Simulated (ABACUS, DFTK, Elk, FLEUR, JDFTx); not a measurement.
# Fitting the PBEsol energy curve of GaN

```
CELL_PARAMETERS angstrom
0.00000 2.25350 2.25350
2.25350 0.00000 2.25350
2.25350 2.25350 0.00000
ATOMIC_POSITIONS crystal
Ga 0.00000 0.00000 0.00000
N 0.25000 0.25000 0.25000
```

The cell is a database's computed one, not the measured one.

The cell was scaled at fixed shape and fractions and run with DFTK, PseudoDojo SR PBEsol 0.4.1 standard (PBEsol), cutoff 1143 eV; PBEsol, k mesh 10 × 10 × 10 on the cell of 2 atoms, fermi-dirac occupations of 0.05 eV, no spin polarisation, no spin-orbit coupling. Energies are those that the program minimises, any entropy of the smearing included.

```tsv
V (Å³/atom)	energy over the lowest row (meV/atom)
10.7572	22.59
10.9861	8.75
11.2150	1.45
11.4439	0.00
11.6728	3.81
11.9016	?
12.1305	25.10
```

Question: Fit the third-order Birch-Murnaghan form, give V0, B0 and B′, and predict the energy left open.

Answer: With y = (V0/V)^(2/3), E = E0 + (9 V0 B0/16) [(y - 1)³ B′ + (y - 1)² (6 - 4y)]. Least squares through the rows shown give V0 = 11.3890 Å³/atom, E0 = -0.15 meV, B0 = 187.7 GPa (1 eV/Å³ = 160.218 GPa) and B′ = 4.38, with a largest miss of 0.01 meV. At V = 11.9016 the form with these constants gives 12.34 meV; the run gave 12.34 meV an atom. Other set-ups at this level, from all their volumes (Å³/atom, GPa): ABACUS, PseudoDojo NC SR 0.4.1 PBEsol standard, plane waves: V0 11.388, B0 187.8; Elk, all-electron APW+lo, large basis: V0 11.385, B0 188.3; FLEUR, all-electron, FLAPW: V0 11.374, B0 188.3; JDFTx, PseudoDojo-SR-PBEsol-0.4.1-standard with smoothed tails: V0 11.389, B0 187.7.

Wall time with 2 atoms in the input: PBEsol equation of state in Elk, 17 min on 2 threads, on Intel Xeon 6975P-C (Granite Rapids). Time covers all that its run computed. The hosts were shared, so the times are rough.
